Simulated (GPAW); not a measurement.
MnO:

```
Mn O
1.0
     0.00000    2.22391    2.22391
     2.22391    0.00000    2.22391
     2.22391    2.22391    0.00000
Mn O
1 1
Direct
  0.00000 0.00000 0.00000
  0.50000 0.50000 0.50000
```

The cell is a database's computed one.

* Program: GPAW 26.7.0
* Task: relaxation of cell and atoms
* Functional: PBEsol
* Dispersion: D4
* Potentials or basis: PAW data sets generated in the run's folder for this functional
* Cutoff: 800 eV
* Basis: pw
* k mesh: 9 × 9 × 9
* Occupations: fermi-dirac, width 0.05 eV
* Spin: collinear spin, ferromagnetic start
* Starting moments: [4.0, 0.0] μB

At the start: pressure -8.3 GPa; volume 11.00 Å³/atom.

Task: Where does the relaxation end?

Result: Over 11 steps the energy falls by 17.3 meV/atom and the volume is 10.44 Å³/atom (-5.0 %); space group Fm-3m (No. 225, to 0.05 Å); moment 4.59 μB per cell.

Step by step:
```csv
step,energy change (eV),largest force (eV/Å),pressure (GPa),volume (Å³)
1,0.0000,0.0000,-8.27,22.00
2,-0.0122,0.0000,-7.00,21.73
3,0.0715,0.0000,1.60,20.42
4,0.0691,0.0000,0.39,20.65
5,0.0686,0.0000,2.36,20.72
6,0.0021,0.0000,289.60,20.81
7,-0.0347,0.0000,-1.30,20.90
8,-0.0347,0.0000,-1.27,20.90
9,-0.0346,0.0000,1.48,20.88
10,-0.0347,0.0000,-0.45,20.89
11,-0.0347,0.0000,-0.12,20.89
```

Final structure:
```
CELL_PARAMETERS angstrom
0.00000 2.18589 2.18589
2.18589 0.00000 2.18589
2.18589 2.18589 0.00000
ATOMIC_POSITIONS crystal
Mn 0.00000 0.00000 0.00000
O 0.50000 0.50000 0.50000
```

Caveat: each step starts from the last one's moments, so a moment once lost doesn't come back; the real-space grid changes only in steps as the cell moves; a cell with one magnetic atom can't hold antiferromagnetic order, which such compounds often take; pairwise dispersion overbinds metals, which lowers pressure and volume.

The PBEsol+D4 cell relaxation behind this (2 atoms in its input) took 14 min of wall time on one thread of Arm Neoverse V1. The host was shared, so the time is rough.
